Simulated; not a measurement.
Will it converge? Ni

The cell (1 atom) is Ni as an experimental structure (space group Fm-3m). The computed pressure is over 10 GPa in size, so the cell is far from the computed equilibrium volume. Source: COD entry 1534892, which need not be the ambient phase.

```yaml
crystal:
  lattice:
    - [0.00000, 1.72500, 1.72500]
    - [1.72500, 0.00000, 1.72500]
    - [1.72500, 1.72500, 0.00000]
  atoms:
    - { symbol: Ni, position: [0.00000, 0.00000, 0.00000] }
```

Site labels below count the atoms in this order, from 1.

Theory: DFT, PBE, PAW, plane waves, scalar-relativistic.

| Setting | Value |
| --- | --- |
| Plane-wave cutoff | 420 eV |
| k-point mesh | 15×15×15 (Γ-centred) |
| Occupations | Fermi–Dirac smearing, 0.05 eV |
| Spin | collinear, starting moments Ni1 2.00 μB |

The total moment includes the space between the atomic spheres.

The starting density is a sum of atomic densities. β is the mixing step of the charge; the magnetisation has a step of its own, which the program sets unless it is named.

A small moment in a metal is sensitive to the mesh and the smearing. With one magnetic atom in the cell its copies can only be parallel; orders in a larger cell may lie lower. Only one magnetic start was run, with no search, so the state need not be the lowest.

Default run: converged in 9 iterations, spin-polarised, site moments Ni1 0.68 μB, total 0.65 μB per cell, no gap on the k-mesh. The search for lower states is off, and runs that name a mixer don't switch to direct minimisation.

**Question.** Outcome with Anderson, β 1.0, history 4, no preconditioner (limit 50 iterations)?

**Answer.** Converged in 24 iterations: the same free energy.

**Question.** What happens with fixed occupations (limit 50 iterations)?

**Answer.** Input refused. inconsistent input (scf.occupations.method, magnetization): a σ = 0 step fill (method: fixed, or a smearing width below the step floor) with no hard lock on the total moment puts the same N_el/2 bands in each spin channel, which gives a total moment of zero, but the starting moments sum to +2.0000 μB; [...]

**Question.** Change to iteration limit 12. Does it converge, and to what?

**Answer.** Converged in 8 iterations: the same free energy.

**Question.** Rank these settings by the iterations they needed, fewest first.
A. Anderson, β 1.0, history 4, no preconditioner
B. 1 band beyond the filled ones
C. direct minimisation
D. iteration limit 12
E. Anderson, β 0.5, history 4, no preconditioner

**Answer.** D (8), B (9), C (12), E (14), A (24).

Cost: 6 of the runs behind this needed 1.3 to 3.5 s of wall time each (median 1.5 s), on 2 threads of Arm Neoverse V2. Launch command: `dft run input.yaml --threads 2 --pin off --max-ram 5120MiB --backend cpu --events-out ev --progress --plain --runs-dir out`. The hosts were shared with other jobs. The program was a development build.
